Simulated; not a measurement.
Ac:

```
Ac
1.0
     0.00000    2.65550    2.65550
     2.65550    0.00000    2.65550
     2.65550    2.65550    0.00000
Ac
1
Cartesian
  0.0000 0.0000 0.0000
```

Base run:

* Program: an electronic-structure code
* Functional: PBE
* Potentials or basis: built-in PAW earlier set
* Cutoff: 590 eV (not typed: the program's choice for these potentials)
* k mesh: 9 × 9 × 9
* Occupations: gaussian, width 0.05 eV
* Spin: no spin polarisation

Its results: band gap on the k mesh none (metal or under the smearing width); pressure 6.2 GPa.

Task: The run is repeated on the same cell with these changes: functional from PBE to RPBE; occupations from gaussian, width 0.05 eV to gaussian, width 0.02 eV. What comes out?

Result: Band gap on the k mesh none (metal or under the smearing width); pressure 7.4 GPa.

Caveats: spin-orbit coupling is left out, which moves the levels of the heavy elements; the PAW data sets come from PBE, with cores solved anew for the run's functional, which leaves a small shift of forces and pressure (some runs).

Wall-clock times: RPBE single point, 1.5 s; PBE single point, 2 s. They ran on 2 threads of Intel Xeon Platinum 8375C (Ice Lake). Each time covers all that its run computed. The hosts were shared, and the program was a development build.
